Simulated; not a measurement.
NiO2: the effect of functional

The system is NiO2.

```
Ni O
1.0
     1.40213    0.80952    6.97429
    -1.40213    0.80952    6.97429
     0.00000   -1.61904    6.97429
Ni O
1 2
Direct
  0.00000 0.00000 0.00000
  0.37879 0.37879 0.37879
  0.62121 0.62121 0.62121
```

The cell comes from a database or a generator and needn't be the stable form of this composition.

Alike in all runs:

```yaml
Program: an electronic-structure code
Task: band structure
Potentials_or_basis: all-electron LAPW, scalar-relativistic
Basis_error_allowed: 0.002 eV/atom
k_mesh: 11 × 11 × 11
Occupations: fermi-dirac, width 0.05 eV
Spin: collinear spin, ferromagnetic start
Starting_moments: "[1.0, 0.0, 0.0] μB"
```

**Question.** One run gave: gap on the mesh 1.33 eV; pressure 0.9 GPa; largest force 0.03 eV/Å. Which functional did it use?
A. PBEsol
B. r2SCAN
C. PBE
D. LDA

**Answer.** C.

| functional | cutoff | gap on the mesh (eV) | pressure (GPa) | largest force (eV/Å) |
| --- | --- | --- | --- | --- |
| PBE | 439 eV (chosen from the basis error) | 1.33 | 0.9 | 0.03 |
| LDA | 438 eV (chosen from the basis error) | 1.21 | -7.7 | 0.96 |
| PBEsol | 439 eV (chosen from the basis error) | 1.26 | -3.8 | 0.50 |
| r2SCAN | 439 eV (chosen from the basis error) | 1.78 | -4.2 | 0.45 |

Caveats: the starting moments weren't kept.

A k mesh can miss the band edges.

Wall times with 3 atoms in the input: LDA band structure, 2.5 min; PBEsol band structure, 2.6 min; PBE band structure, 2.6 min; r2SCAN band structure, 4.3 min. They ran on 4 threads of Intel Xeon at 2.5 GHz (Skylake/Cascade Lake). The times give a sense of scale, and aren't a controlled comparison. The hosts were shared, so the times are rough. The program was a development build.
